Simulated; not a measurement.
Computed with DFT PBE, scalar-relativistic, plane waves, PAW. All cells share a 420 eV cutoff and Γ-centred k meshes spaced at most about 0.3 Å⁻¹ (about 0.25 or finer for metals, 2π included). No spin polarisation.

Each guess is relaxed in cell and atoms at zero pressure, on a coarse mesh first where it starts far from rest and then on a converged one. The steps can't lower the symmetry of the start, but it can rise. Energies are static (0 K, no zero-point motion).

This guess for NaAu2 isn't its lowest structure:

```cif
data_structure
_symmetry_space_group_name_H-M 'R-3m:H'
_symmetry_Int_Tables_number 166
_cell_length_a 3.4321
_cell_length_b 3.4321
_cell_length_c 16.2220
_cell_angle_alpha 90.000
_cell_angle_beta 90.000
_cell_angle_gamma 120.000
_cell_volume 165.48
loop_
_atom_site_label
_atom_site_type_symbol
_atom_site_symmetry_multiplicity
_atom_site_Wyckoff_symbol
_atom_site_fract_x
_atom_site_fract_y
_atom_site_fract_z
_atom_site_occupancy
Na1 Na 3 a 0.00000 0.00000 0.00000 1
Au1 Au 6 c 0.33333 0.66667 0.91667 1
```

Question: Where does the relaxation end?

Answer: R-3m at 18.4 Å³/atom → R-3m at 18.9 Å³/atom. Conventional cell: a = 2.964 Å, c = 22.408 Å. Na has 6 Na at 2.96 Å and 6 Au at 3.01 Å; Au has 9 Au at 2.96–3.05 Å and 3 Na at 3.01 Å.

```cif
data_structure
_symmetry_space_group_name_H-M 'R-3m:H'
_symmetry_Int_Tables_number 166
_cell_length_a 2.9638
_cell_length_b 2.9638
_cell_length_c 22.4076
_cell_angle_alpha 90.000
_cell_angle_beta 90.000
_cell_angle_gamma 120.000
_cell_volume 170.46
loop_
_atom_site_label
_atom_site_type_symbol
_atom_site_symmetry_multiplicity
_atom_site_Wyckoff_symbol
_atom_site_fract_x
_atom_site_fract_y
_atom_site_fract_z
_atom_site_occupancy
Na1 Na 3 a 0.00000 0.00000 0.00000 1
Au1 Au 6 c 0.00000 0.00000 0.22296 1
```

Question: How far does this end lie above the lowest form of NaAu2 relaxed in the same way, and what is that form?

Answer: It lies 262 meV/atom above the lowest of the 3 forms computed, a structure that the Crystallography Open Database (COD) lists, of the cubic Laves (C15) type. Space group Fd-3m (No. 227), cubic, a = 7.941 Å. Na is surrounded by 12 Au at 3.29 Å and 4 Na at 3.44 Å; around Au lie 6 Au at 2.81 Å and 6 Na at 3.29 Å. That form has 20.9 Å³/atom and no gap on its mesh, nor has the guess's end. Counting all near atoms (those within 1.25 times the shortest distance at each site; a plus sign parts nearer from farther groups), the guess's end has Na 12, Au 12 and the lowest form has Na 16, Au 6+6.

These runs have no spin–orbit coupling, which can matter for Au. Some types were kept out of the candidates beforehand, so the set may lack a known form.
